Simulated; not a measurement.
# NiS (P6_3/mmc): relaxation of cell and atoms with revPBE

Aim: the relaxation of cell and atoms of NiS with revPBE.

Program: an electronic-structure code. These are calculated values, not measurements. Logs are shortened: lines on timing, memory, paths and dates and some standing lists are left out, and cuts for length are marked.

## Step 1: The structure

It takes space group P6_3/mmc (No. 194, hexagonal). Conventional cell: a = 3.425 Å, b = 3.425 Å, c = 5.340 Å, α = 90.00°, β = 90.00°, γ = 120.00°. Ni (site symmetry -3m) has 6 S at 2.39 Å and 2 Ni at 2.67 Å as nearest neighbours. S (site symmetry -6m2) has 6 Ni at 2.39 Å as nearest neighbours.

## Step 2: Relaxation of cell and atoms, revPBE, collinear spin, ferromagnetic start

Input file input.yaml:

```yaml
crystal:
  lattice:
    - [3.425, 0.0, 0.0]
    - [-1.7125, 2.966137008, 0.0]
    - [0.0, 0.0, 5.34]
  atoms:
    - { symbol: Ni, position: [0.0, 0.0, 0.5], spin: 1.0 }
    - { symbol: Ni, position: [0.0, 0.0, 0.0], spin: 1.0 }
    - { symbol: S, position: [0.6666666667, 0.3333333333, 0.75] }
    - { symbol: S, position: [0.3333333333, 0.6666666667, 0.25] }
hamiltonian:
  xc: revpbe
  pseudopotentials: { kind: paw }
magnetization:
  spin_polarized: true
kpoints:
  mp_grid: { grid: [9, 9, 5] }
scf:
  occupations: { method: fermi_dirac, width: 0.05 }
output:
  forces: true
  stress: true
relax:
  f_tol: 0.01
  max_steps: 40
  cell: { stress_tol: 0.05 }
```

Potentials or basis: built-in PAW.

Started as:

```bash
dft run input.yaml --threads 2 --pin off --max-ram 5632MiB --backend cpu --events-out ev --progress --plain --runs-dir out
```

The log of the run:

```text
Warning: RAYON_NUM_THREADS=2 ignored (pool sized by the plan → 2); use --threads N
Engine: dft, x86_64-unknown-linux-gnu
Pseudopotentials: kind: paw
Pseudopotential: Ni, paw, valence charge 18, recommended cutoff 420 eV (normal), Ni.paw
Pseudopotential: S, paw, valence charge 6, recommended cutoff 420 eV (normal), S.paw
Functional definition: revPBE
  parameter kappa = 1.245
  parameter beta = 0.06672455060314922
  exchange = pbe_x(kappa = kappa, mu = beta*pi^2/3)
  correlation = pbe_c(beta = beta)
Crystal: 4 atoms, lattice volume = 54.249 Å³
Basis set: ecut = 420 eV, 1085 PW (Γ), exchange–correlation on 48×48×72 points (8 copies of the dense FFT grid, shifted against one another)
Bands: 30, of which v1, the nominal top of the filled ones, is band 24 counted from 1 (23 counted from 0)
Symmetry: 24 space group operations
Space group: P63/mmc (ITA 194), of the structure as read, at distance tolerance 3.8e-5 Å
Magnetic group: BNS 194.263 (UNI 1493), of the structure as read, at distance tolerance 3.8e-5 Å
k-points: 36 of 405
Non-local potential: Ni, projectors of the file, l = 0: 3, l = 1: 2, l = 2: 3, l = 3: 1
Non-local potential: S, projectors of the file, l = 0: 2, l = 1: 2, l = 2: 2
PAW form: soft (Blöchl's): semilocal exchange-correlation on the pseudo side does not see the compensation charge
PAW frozen core: Ni, regenerated for the run's functional, and the local potential with it (the file was generated under x = pbe(κ = 0.804, μ = 0.2195149727645171), c = pbe(β = 0.06672455060314922))
PAW frozen core: S, regenerated for the run's functional, and the local potential with it (the file was generated under x = pbe(κ = 0.804, μ = 0.2195149727645171), c = pbe(β = 0.06672455060314922))
PAW one-centre angular grid: Ni, 590 points (default); XC on 64 Gauss nodes
PAW one-centre angular grid: S, 110 points (default); XC on 64 Gauss nodes
Initial density: superposition of atomic densities (chi_scale 0.1, normalization cell)
Starting moments: Σ|m| = 2 μB on 2 of 4 sites
Initial wavefunctions: pseudopotential atomic-orbital guess
Functional: x = revpbe(κ = 1.245, μ = 0.2195149727645171), c = pbe(β = 0.06672455060314922)
iter 1 solved again at ethr=9.14e-4 eV; its pass at ethr=3.10e-3 eV (dr2=4.39e-1 eV) is discarded
SCF iter   1: F=—  HF=-13493.104624 eV  |F-HF|=—  |Δ(HF+E_count)|=         —  Δρ=3.70e-2 (↑1.72e-2 ↓3.70e-2)  dr2=4.38e-1  dr2_m=9.23e-2  M=1.832 μB ∫|m|=1.835 μB  β_m=0.30  ethr=9.14e-4  ⟨swp⟩=1.0  Hψ=11083  notcnv=0
Mixer restart at iter 1: flushing history
preconditioner: auto → Kerker (q_TF=auto, 2.673 Å⁻¹)  [metal: Δε(μ)=0.007 eV  Ē_g=8.251 eV  σ=0.050 eV  W_gap=0.03  n_scr=22 (ndim 8)  ℏωp=28.5 eV  f_vac=0.000  D(μ)=3.51/eV (n_scr^D=34)]
spin=Collinear: Kerker preconditioning applied to the charge; magnetization (m = ρ↑ − ρ↓) channel mixes plain (no charge-response kernel on spin).
SCF iter   2: F=—  HF=-13494.263395 eV  |F-HF|=—  |Δ(HF+E_count)|=    1.16e0  Δρ=3.45e-2 (↑1.22e-2 ↓3.45e-2)  dr2=4.58e-1  dr2_m=1.01e-1  M=1.691 μB ∫|m|=1.695 μB  β_m=0.65  ethr=9.12e-4  ⟨swp⟩=2.0  Hψ=2529  notcnv=0
SCF iter   3: F=—  HF=-13495.902873 eV  |F-HF|=—  |Δ(HF+E_count)|=    1.64e0  Δρ=2.80e-2 (↑9.31e-3 ↓2.80e-2)  dr2=3.49e-1  dr2_m=1.37e-1  M=1.460 μB ∫|m|=1.466 μB  β_m=0.82  ethr=9.12e-4  ⟨swp⟩=2.3  Hψ=3454  notcnv=0
SCF iter   4: F=—  HF=-13496.645992 eV  |F-HF|=—  |Δ(HF+E_count)|=   7.43e-1  Δρ=4.44e-2 (↑1.00e-2 ↓4.44e-2)  dr2=1.12e0  dr2_m=1.69e-1  M=0.981 μB ∫|m|=0.997 μB  β_m=0.35  ethr=7.27e-4  ⟨swp⟩=2.5  Hψ=4272  notcnv=0  defer=15  recentre
SCF iter   5: F=—  HF=-13496.261488 eV  |F-HF|=—  |Δ(HF+E_count)|=   3.85e-1  Δρ=1.52e-2 (↑1.52e-2 ↓1.37e-2)  dr2=5.48e-2  dr2_m=6.97e-2  M=1.157 μB ∫|m|=1.164 μB  β_m=0.85  ethr=7.27e-4  ⟨swp⟩=2.8  Hψ=3852  notcnv=0  defer=15
SCF iter   6: F=—  HF=-13496.643935 eV  |F-HF|=—  |Δ(HF+E_count)|=         —  Δρ=2.67e-2 (↑2.67e-2 ↓1.37e-2)  dr2=6.90e-2  dr2_m=2.01e-1  M=0.256 μB ∫|m|=0.290 μB  β_m=0.86  ethr=1.14e-4  ⟨swp⟩=2.9  Hψ=4505  notcnv=0  defer=13
Mixer restart at iter 6: flushing history
SCF iter   7: F=—  HF=-13496.667877 eV  |F-HF|=—  |Δ(HF+E_count)|=   2.39e-2  Δρ=2.01e-2 (↑4.11e-3 ↓2.01e-2)  dr2=1.61e-1  dr2_m=3.98e-2  M=0.134 μB ∫|m|=0.154 μB  β_m=0.93  ethr=1.14e-4  ⟨swp⟩=2.6  Hψ=4396  notcnv=0  defer=13
SCF iter   8: F=—  HF=-13496.772993 eV  |F-HF|=—  |Δ(HF+E_count)|=   1.05e-1  Δρ=2.49e-2 (↑2.49e-2 ↓1.67e-2)  dr2=5.42e-1  dr2_m=9.15e-3  M=0.081 μB ∫|m|=0.091 μB  β_m=0.59  ethr=1.14e-4  ⟨swp⟩=3.0  Hψ=5320  notcnv=0  defer=12  recentre
SCF iter   9: F=—  HF=-13496.627731 eV  |F-HF|=—  |Δ(HF+E_count)|=   1.45e-1  Δρ=3.22e-3 (↑9.71e-4 ↓3.22e-3)  dr2=2.21e-3  dr2_m=2.11e-3  M=0.039 μB ∫|m|=0.045 μB  β_m=0.83  ethr=1.14e-4  ⟨swp⟩=2.9  Hψ=4483  notcnv=0  defer=12
SCF iter  10: F=—  HF=-13496.627327 eV  |F-HF|=—  |Δ(HF+E_count)|=   4.04e-4  Δρ=4.89e-4 (↑2.23e-4 ↓4.89e-4)  dr2=1.33e-4  dr2_m=1.05e-5  M=-0.003 μB ∫|m|=0.003 μB  β_m=0.92  ethr=4.60e-6  ⟨swp⟩=2.2  Hψ=3725  notcnv=0  defer=9
SCF iter  11: F=—  HF=-13496.627371 eV  |F-HF|=—  |Δ(HF+E_count)|=   4.42e-5  Δρ=2.07e-4 (↑2.07e-4 ↓1.20e-4)  dr2=3.26e-5  dr2_m=1.23e-6  M=0.001 μB ∫|m|=0.001 μB  β_m=0.96  ethr=2.76e-7  ⟨swp⟩=1.7  Hψ=2575  notcnv=0  defer=9
SCF iter  12: F=—  HF=-13496.627371 eV  |F-HF|=—  |Δ(HF+E_count)|=   5.39e-7  Δρ=3.52e-5 (↑2.33e-5 ↓3.52e-5)  dr2=3.63e-7  dr2_m=3.79e-7  M=0.001 μB ∫|m|=0.001 μB  β_m=0.98  ethr=6.80e-8  ⟨swp⟩=2.0  Hψ=2823  notcnv=0  defer=9
[... 56 lines left out ...]
SCF iter   2: F=—  HF=-13496.640767 eV  |F-HF|=—  |Δ(HF+E_count)|=   6.23e-4  Δρ=6.23e-5 (↑6.23e-5 ↓6.23e-5)  dr2=1.94e-7  dr2_m=1.04e-11  M=-0.000 μB ∫|m|=0.000 μB  β_m=0.62  ethr=3.38e-9  ⟨swp⟩=2.0  Hψ=2810  notcnv=0
SCF iter   3: F=—  HF=-13496.640853 eV  |F-HF|=—  |Δ(HF+E_count)|=   8.58e-5  Δρ=7.58e-6 (↑7.49e-6 ↓7.58e-6)  dr2=3.84e-8  dr2_m=2.86e-12  M=-0.000 μB ∫|m|=0.000 μB  β_m=0.59  ethr=4.05e-10  ⟨swp⟩=2.0  Hψ=3240  notcnv=0
SCF iter   4: F=—  HF=-13496.640853 eV  |F-HF|=—  |Δ(HF+E_count)|=   5.70e-7  Δρ=5.03e-6 (↑5.03e-6 ↓4.93e-6)  dr2=2.35e-8  dr2_m=1.80e-12  M=-0.000 μB ∫|m|=0.000 μB  β_m=0.50  ethr=8.01e-11  ⟨swp⟩=2.0  Hψ=3716  notcnv=0
SCF iter   5: F=—  HF=-13496.640854 eV  |F-HF|=—  |Δ(HF+E_count)|=   9.68e-8  Δρ=1.55e-6 (↑1.55e-6 ↓1.50e-6)  dr2=1.62e-9  dr2_m=9.87e-13  M=-0.000 μB ∫|m|=0.000 μB  β_m=0.55  ethr=4.89e-11  ⟨swp⟩=2.0  Hψ=2756  notcnv=0
SCF iter   6: F=—  HF=-13496.640854 eV  |F-HF|=—  |Δ(HF+E_count)|=   6.80e-7  Δρ=4.53e-7 (↑4.53e-7 ↓4.31e-7)  dr2=1.72e-10  dr2_m=4.09e-13  M=-0.000 μB ∫|m|=0.000 μB  β_m=0.53  ethr=3.37e-12  ⟨swp⟩=2.2  Hψ=3359  notcnv=0
SCF iter   7: F=—  HF=-13496.640854 eV  |F-HF|=—  |Δ(HF+E_count)|=   1.51e-9  Δρ=1.43e-7 (↑1.35e-7 ↓1.43e-7)  dr2=3.26e-11  dr2_m=2.68e-13  M=-0.000 μB ∫|m|=0.000 μB  β_m=0.77  ethr=1.00e-12  ⟨swp⟩=2.0  Hψ=2629  notcnv=0
SCF iter   8: F=—  HF=-13496.640854 eV  |F-HF|=—  |Δ(HF+E_count)|=  2.09e-10  Δρ=1.73e-7 (↑1.65e-7 ↓1.73e-7)  dr2=5.52e-11  dr2_m=9.73e-15  M=-0.000 μB ∫|m|=0.000 μB  β_m=0.87  ethr=1.00e-12  ⟨swp⟩=1.9  Hψ=2420  notcnv=0
SCF iter   9: F=-13496.640854 eV  HF=-13496.640854 eV  |F-HF|=9.09e-12  |Δ(HF+E_count)|=  3.64e-12  Δρ=5.85e-8 (↑5.61e-8 ↓5.85e-8)  dr2=6.22e-12  dr2_m=9.01e-16  M=-0.000 μB ∫|m|=0.000 μB  ethr=1.00e-12  ⟨swp⟩=2.1  Hψ=6351  notcnv=0
the starting moments were not kept: the SCF closed with an absolute magnetisation of 7.3e-8 μB, where they sum to 2 μB in size (2 sites). That is at most 0.1 of that sum. Measured as dr2_m measures the in/out step, that magnetisation stands 5.1e-15 eV from none, at or under the dr2_threshold of 4.0e-11 eV: it is no larger than a step whose dr2_m would equal this threshold.
SCF 5 converged in 9 iterations: F = -13496.640854 eV  dr2 = 6.22e-12
relax step   5: F+E_penalty+E_count = -13496.64085421 eV  Δ(F+E_penalty+E_count) = -2.977e-5 eV  max|allowed force component| = 2.949e-16 eV/Å  Δτ_max = 0.0000 Å  P = +0.003 GPa  Ω = 54.658 Å³  stress off target by 1.27e-2 GPa  SCF on the basis re-selected at this cell (its energy is not comparable with the rows above)  (9 SCF iters)
basis re-selected at this cell: Δ(F+E_penalty+E_count) = -2.977e-5 eV, ΔP = -0.002 GPa vs the last step (what re-selecting the basis moved, of the pressure what is left beyond the Pulay correction that the steps carried, after the strain that the cell walked since its last selection, with what the two solves' SCF thresholds leave and, on support functions, any second-order correction that the steps lacked; it is no measure of the basis error at this ecutwfc). This SCF's stress stands 1.27e-2 GPa from its target on what of the cell is left free (relax.cell.stress_tol is 5.00e-2 GPa) and its largest allowed force component is 2.95e-16 eV/Å (relax.f_tol is 1.00e-2 eV/Å): within both
SCF converged after 9 iterations
Magnetization: -0.0000 μB (24.0000 up, 24.0000 down)
Absolute magnetization: 0.0000 μB (∫|ρ↑−ρ↓|, with the PAW one-centre terms)
Spin contamination: 0.0000 ħ² per cell (⟨S²⟩ above its minimum at these occupations)
Per-site moments (μB) at R_I (Å): [(-2.8728467812945722e-8, 0.9874785133747218), (-2.8728467920359866e-8, 0.9874785133747216), (-5.375477351625801e-9, 0.9874785133747216), (-5.375477291147954e-9, 0.9874785133747218)]
Free energy (F): -13496.640854 eV
Harris-Foulkes:  -13496.640854 eV  (|F-HF|=9.09e-12)
Internal energy: -13496.617241 eV  (E = F + TS)
E sigma→0 (E₀):  -13496.629048 eV
Entropy (-TS):   -0.023613 eV (-5.903 meV/atom)
Fermi energy:    12.934043 eV
--- Per-component energies (eV) ---
  E_band       = -697.680890
  E_kinetic    = 778.198088
  E_local      = -9028.392332  (includes V_loc(G=0)·N_el)
  E_nonlocal   = 1340.277500
  E_hartree    = 3840.477365
  E_xc         = -362.497204
  E_vxc        = -391.496577  (∫ρ·V_xc dr)
  E_paw        = -4481.929747  (= ΣΔE_a)
  E_vpaw       = -1077.223634  (= ΣTr[D̂ρ^β])
  E_aug_tail   = 0.001046  (compensation charges beyond the density's cutoff)
  E_ewald      = -5582.633965
  E_core_change = -0.117993  (= ΣΔE_core)
  E_smearing   = -0.023613  (= −TS)
  E_closure    = 0.000000  (closes the sum)
  Σ components = -13496.640854   (vs F -13496.640854, Δ=0.00e0)
--- Forces (eV/Å), atoms counted from 1 ---
  atom   1  Ni    -0.00000000     0.00000000     0.00000000
  atom   2  Ni    -0.00000000     0.00000000    -0.00000000
  atom   3  S     -0.00000000    -0.00000000     0.00000000
  atom   4  S      0.00000000     0.00000000    -0.00000000
  max |Σ_I F_I| component: 4.63e-18 eV/Å
--- Stress (GPa, compression-positive) ---
       -0.002204      -0.000000       0.000000
       -0.000000      -0.002204      -0.000000
       -0.000000      -0.000000       0.012728
  P = ⅓ Tr σ = 0.0028 GPa (0.028 kbar)
--- Relaxed structure (4 steps of the walk, 4 accepted, 1 SCFs on fresh bases) ---
  F+E_penalty+E_count = -13496.64085421 eV   max|allowed force component| = 2.949e-16 eV/Å   (the final SCF, on the basis selected at the relaxed cell)
  cell:  # Å, volume = 54.6579 Å³
    - [3.4697654832154745, 0.0, -1.452074176170322e-34]
    - [-1.7348827416077373, 3.0049050536389896, -2.868277860285239e-19]
    - [-1.8111710600173926e-34, -5.163822079934769e-19, 5.242298112227014]
  atoms:
    - { symbol: Ni, position: [-1.2037062152420224e-35, 2.407412430484045e-35, 0.5] }
    - { symbol: Ni, position: [-2.2053640594321998e-35, 3.277176540478444e-35, -6.196660295065062e-37] }
    - { symbol: S, position: [0.6666666666666665, 0.33333333333333326, 0.7500000000000001] }
    - { symbol: S, position: [0.33333333333333326, 0.6666666666666665, 0.25] }
```

Run time: 66 s. Hardware: 2 threads of Intel Xeon at 2.50GHz (Skylake/Cascade Lake), shared host; peak memory 0.43 GiB.

Results:

- Free energy: -13496.6409 eV
- Relaxed volume: 13.66 Å³/atom
- Relaxed cell: a = 3.470 Å, b = 3.470 Å, c = 5.242 Å, α = 90.00°, β = 90.00°, γ = 120.00°
- Space group after relaxing (to 0.05 Å): P6_3/mmc (No. 194)
- Energy gained by relaxing: 3.4 meV/atom
- Ionic steps: 5
- Pressure after relaxing: 0.0 GPa
- Net moment: 0.00 μB per cell
- Absolute moment: 0.00 μB per cell

The path:
```csv
step,energy change (eV),largest force (eV/Å),volume (Å³)
1,0.0000,0.0000,54.25
2,-0.0116,0.0000,54.52
3,-0.0134,0.0000,54.65
4,-0.0135,0.0000,54.66
5,-0.0135,0.0000,54.66
```

Final structure:
```
Ni S
1.0
     3.46977    0.00000    0.00000
    -1.73488    3.00491    0.00000
     0.00000    0.00000    5.24230
Ni S
2 2
Direct
  0.00000 0.00000 0.50000
  0.00000 0.00000 0.00000
  0.66667 0.33333 0.75000
  0.33333 0.66667 0.25000
```

Caveat: the plane-wave basis is chosen anew once the cell has moved, so the energies of steps on either side of that aren't comparable; the PAW data sets come from PBE, with cores solved anew for the run's functional, which leaves a small shift of forces and pressure; the starting moments weren't kept.
